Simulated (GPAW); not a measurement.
Runs of GPAW 26.7.0 on BiClO. It takes space group P4/nmm (No. 129, tetragonal). The conventional cell has a = 3.886 Å, b = 3.886 Å, c = 7.349 Å, α = 90.00°, β = 90.00°, γ = 90.00°. Bi (site symmetry 4mm) is surrounded by 4 O at 2.31 Å. Cl (site symmetry 4mm) is surrounded by 5 Bi at 3.06 to 3.50 Å and 4 O at 3.24 Å and 4 Cl at 3.50 Å. O (site symmetry -4m2) has 4 Bi at 2.31 Å as nearest neighbours. 

| task | level | potentials or basis | smearing | response ecut | maxiter | response k mesh | response bands | kernels | gap on the mesh (eV) | pressure (GPa) | largest force (eV/Å) |
| --- | --- | --- | --- | --- | --- | --- | --- | --- | --- | --- | --- |
| dielectric tensor | PBEsol | PAW data sets generated in the run's folder for this functional, pw | fermi-dirac 0.001 eV | 80 eV | 150 | 10 × 10 × 5 | 76 | ["RPA", "ALDA_X", "Bootstrap"] | 2.66 | - | - |
| dielectric tensor | LDA | the program's PAW data sets (release 1.2.1) made for this functional, pw | fermi-dirac 0.001 eV | 80 eV | 150 | 10 × 10 × 5 | 76 | ["RPA", "ALDA", "LR0.3"] | 2.63 | - | - |
| single point | PBEsol | PAW data sets generated in the run's folder for this functional, pw | fermi-dirac 0.05 eV | - | 120 | - | - | - | 2.66 | -2.2 | 0.09 |
| single point | LDA | the program's PAW data sets (release 1.2.1) made for this functional, pw | fermi-dirac 0.05 eV | - | 120 | - | - | - | 2.63 | (a) | 0.16 |

Alike in all rows: no spin polarisation; cell as given; k mesh 6 × 6 × 3; cutoff (eV) 600.

Question: Fill in the values left out.

Answer: (a) -5.3.

Caveats: spin-orbit coupling is left out, which as a rule narrows the gap of such compounds by several tenths of an eV; an odd mesh through Γ misses points on the zone boundary, where band edges often lie; the long-wavelength limit can be off by a per cent or two (some runs); the cutoff is short for stress and forces, so pressures can be off by a GPa or more (some runs).

A k mesh can miss the band edges, and the runs leave out spin-orbit coupling on Bi.

Cost: 4 timed runs behind this (inputs of 6 atoms) needed 76 s to 18 min of wall time each, on one thread of various Arm Neoverse and Intel Xeon processors. For example: LDA single point, 76 s; PBEsol single point, 85 s. The times give a sense of scale, and aren't a controlled comparison. The hosts were shared with other jobs.
